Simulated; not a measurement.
## Exchange in Sr₃Fe₂Cl₂O₅ by functional

```
CELL_PARAMETERS angstrom
-1.97100 1.97100 11.89300
1.97100 -1.97100 11.89300
1.97100 1.97100 -11.89300
ATOMIC_POSITIONS crystal
Sr 0.50000 0.50000 0.00000
Sr 0.34300 0.34300 0.00000
Sr 0.65700 0.65700 0.00000
Fe 0.07880 0.07880 0.00000
Fe 0.92120 0.92120 0.00000
Cl 0.20500 0.20500 0.00000
Cl 0.79500 0.79500 0.00000
O 0.00000 0.00000 0.00000
O 0.59000 0.09000 0.50000
O 0.09000 0.59000 0.50000
O 0.41000 0.91000 0.50000
O 0.91000 0.41000 0.50000
```

The same starts (parallel, antiparallel patterns that fit this cell, and no moments) were run with plane-wave PAW DFT (atoms fixed, collinear spin, no spin-orbit coupling; 8×8×8 Γ-centred mesh, fermi-dirac occupations of width 0.050 eV) at these levels: r2SCAN, 500 eV; r2SCAN with U_eff = 3.1 eV on Fe d (all-electron-ortho-atomic projectors), 500 eV.

How do order, exchange and moments depend on the level?

The runs give, at zero smearing:

| level | lowest state | mean moment on Fe (μB) | parallel less best compensated antiparallel (meV per Fe) | gain over no moments (meV per Fe) |
| --- | --- | --- | --- | --- |
| r2SCAN | antiparallel, compensated | 3.62 | +143 | 2046 |
| r2SCAN + U | antiparallel, compensated | 3.85 | +111 | 2991 |

Site moments are taken in small spheres that don't touch (radius about 0.4 of the atom's shortest bond), so those of the magnetic atoms read low. Both levels favour antiparallel moments: the difference runs from +111 to +143 meV per Fe. The moment grows from 3.62 μB under r2SCAN to 3.85 μB under r2SCAN + U.

The cell is that of a Crystallography Open Database entry, unchanged.

Caveats: only orders that fit this cell were tried, so the true order may need a larger cell or canted moments; atoms and cell are held at the entry's values; differences under about 5 meV per magnetic atom weren't tested against a denser mesh or another U, and are taken as unresolved; the U is a value in common use, not computed for this crystal; r2SCAN overestimates the moments and magnetic energies of itinerant metals; the state without moments isn't the paramagnet, so the last column is no ordering energy, and a U inflates it.
